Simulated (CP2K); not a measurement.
Runs of CP2K 2026.2 on LaMg. The structure is cubic, space group Pm-3m (No. 221). The conventional cell has a = 3.965 Å, b = 3.965 Å, c = 3.965 Å, α = 90.00°, β = 90.00°, γ = 90.00°. La (site symmetry m-3m) is surrounded by 8 Mg at 3.43 Å. Mg (site symmetry m-3m) is surrounded by 8 La at 3.43 Å. 

| level | gap on the mesh (eV) | pressure (GPa) |
| --- | --- | --- |
| LDA | none | -1.6 |
| HLE16 | none | (a) |
| RPBE | none | 2.4 |
| TASK | none | 5.6 |
| PBEsol | none | -0.3 |
| WC | none | -0.3 |

Alike in all rows: task atomic charges; potentials or basis GTH_POTENTIALS La GTH-PBE-q11; POTENTIAL_UZH Mg GTH-PBE-q10; TZVP-MOLOPT-SR-GTH, TZVP-MOLOPT-PBE-GTH basis; no spin polarisation; cell as given; k mesh 7 × 7 × 7; smearing fermi-dirac 0.05 eV.

Question: Fill in the values left out.

Answer: (a) -6.5.

Caveats: the potentials were made for another functional, which shifts forces and pressure; the basis of atomic orbitals isn't converged, which shifts pressures, moduli and gaps; the potentials were made for a functional far from this one (some runs).

A k mesh can miss the band edges, and the runs leave out spin-orbit coupling on La.

A gap of «none» marks a metal or a gap under the smearing width.

Runs at the PBE level aren't shown here.

Cost: 6 timed runs behind this (inputs of 2 atoms) took 34 s to 1.9 min of wall time each (median 38 s), on one thread of AMD EPYC 9R45 (Zen 5). Launch command: `OMP_NUM_THREADS=1 cp2k.psmp -i lamg_charges.inp -o lamg_charges.out`. The hosts were shared with other jobs, which can slow a run.
